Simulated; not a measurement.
CsI at 31 GPa: from Born charge to LO–TO splitting and polaron coupling

The calculation used DFT PBE, scalar-relativistic, plane waves, PAW. Cutoff 420 eV, 6×6×6 k-points (Γ-centred), fixed occupations. No spin polarisation. Phonons by linear response, acoustic sum rule imposed.

The cell, relaxed at 31 GPa:
Space group Fm-3m (No. 225). a = 6.279 Å, b = 6.279 Å, c = 6.279 Å, α = 90.00°, β = 90.00°, γ = 90.00°
```csv
atom,site,symmetry,x,y,z
Cs,4a,m-3m,0.0000,0.0000,0.0000
I,4b,m-3m,0.5000,0.0000,0.0000
```

Spin–orbit coupling is left out, which matters for heavy elements. Other phases may be more stable at this pressure.

Linear response gives ν_TO = 170.4 cm⁻¹, Born charges ±1.266 e (positive on Cs) and ε∞ = 4.722. The primitive cell holds 61.885 Å³, and the masses are 132.905 and 126.904 amu.

Task: Find ν_LO and the static dielectric constant.

Result: The long-wave field adds a restoring force: ω_LO² − ω_TO² = Z*²e²/(ε_vac ε∞ μV). In these units ν_LO² − ν_TO² = 4.92064×10⁷ Z*²/(μ V ε∞) cm⁻², with μ = m₁m₂/(m₁ + m₂) = 64.918 amu: 4159 cm⁻². So ν_LO = √(170.4² + 4159) = 182.2 cm⁻¹, and the run gives 182.2. Lyddane–Sachs–Teller then gives ε0 = ε∞ (ν_LO/ν_TO)² = 5.40, against 5.40 in the run (it forms both from the same three quantities, so the match checks the arithmetic only). Between ν_TO and ν_LO the dielectric function is negative and an undamped crystal reflects fully: a reststrahlen band from 54.9 to 58.7 μm.

Task: What do the Clausius–Mossotti polarisability and the Szigeti charge come to?

Result: With the Lorentz local field, α = (3V/4π)(ε∞ − 1)/(ε∞ + 2) = 8.18 Å³ for the pair, and e_S = 3Z*/(ε∞ + 2) = 0.57 e. The Born charge includes the electrons' response to the dipole's own local field, and e_S takes that enhancement out. The Lorentz field assumes point-like polarisable ions, a poor picture once ε∞ is this large, since the electron clouds then overlap or are shared, so both numbers are formal here.

Task: How strongly does a slow electron couple to the LO mode?

Result: For one isotropic parabolic band, Fröhlich's constant is α_F = (1/ε∞ − 1/ε0) √(m* Ry/ħω_LO), with Ry = 13.606 eV, ħω_LO = 22.6 meV and m* in free-electron masses: α_F = 0.0265 × 24.54 × √m* = 0.65 √m*. The band mass isn't part of this run; for m* = 0.1, 0.3 and 1 it gives 0.21, 0.36, 0.65. In weak coupling the polaron lies α_F ħω_LO below the band edge (8 meV at m* = 0.3) with a mass m*(1 + α_F/6); past α_F of about 5 or 6 that expansion fails. A semilocal functional's ε∞ tends to be too large, which taken alone lowers α_F.

This rock-salt form isn't the usual stable structure of the compound at low pressure.

Run time: the PBE phonon run behind this took 46 s of wall time on one thread (processor not recorded). The program was a development build.
